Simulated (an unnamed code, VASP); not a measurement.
## One calculation of NiH, two programs

```
CELL_PARAMETERS angstrom
0.00000 1.83867 1.83867
1.83867 0.00000 1.83867
1.83867 1.83867 0.00000
ATOMIC_POSITIONS crystal
Ni 0.00000 0.00000 0.00000
H 0.50000 0.50000 0.50000
```

The cell comes from a database or a generator and needn't be the stable form of this composition.

Alike in both runs: task relaxation of cell and atoms; functional PBE; k mesh 10 × 10 × 10; occupations gaussian, width 0.1 eV; no spin polarisation.

```csv
,VASP,unnamed code
version,VASP 6.6.1,unnamed code
potentials or method,"VASP PAW PBE potentials, release 64 (Ni, H)","scalar-relativistic, plane waves, PAW"
plane-wave cutoff (eV),600,420
valence electrons in the cell,11,19
```

```tsv
	VASP	unnamed code	unnamed code less VASP
gap on the k mesh at the Fermi level, each at its own relaxed structure (eV)	none	none	-
relaxed volume (Å³/atom)	6.45	6.45	-0.005
relaxed cell length with the largest relative difference (Å)	2.632	2.632	-0.0006
energy change over the relaxation (meV/atom)	-6	-6	-0.1
```

A gap of «none» marks a metal or a gap that the smearing closes. The two sets of potentials don't hold the same shells in valence.

 Spin polarisation is off, so any magnetic state and its effect on volume and gap are missing.

Time and hardware:

|  | VASP | unnamed code |
| --- | --- | --- |
| wall time | not given | 3.5 s |
| run on | 1 core | 1 thread |
| processor | AMD EPYC 9R45 (Zen 5) | Intel Xeon Platinum 8488C (Sapphire Rapids) |
| launch command | `mpirun -np 1 vasp_std > vasp.out` | `dft run input.yaml --threads 1 --pin off --max-ram 2560MiB --backend cpu --events-out ev --progress --plain --runs-dir out` |

Each time is that of a single run on a host shared with other jobs, which can slow it. The unnamed code's time covers its whole relaxation, of 4 steps. The unnamed code was a development build. These times show the scale of the cost.
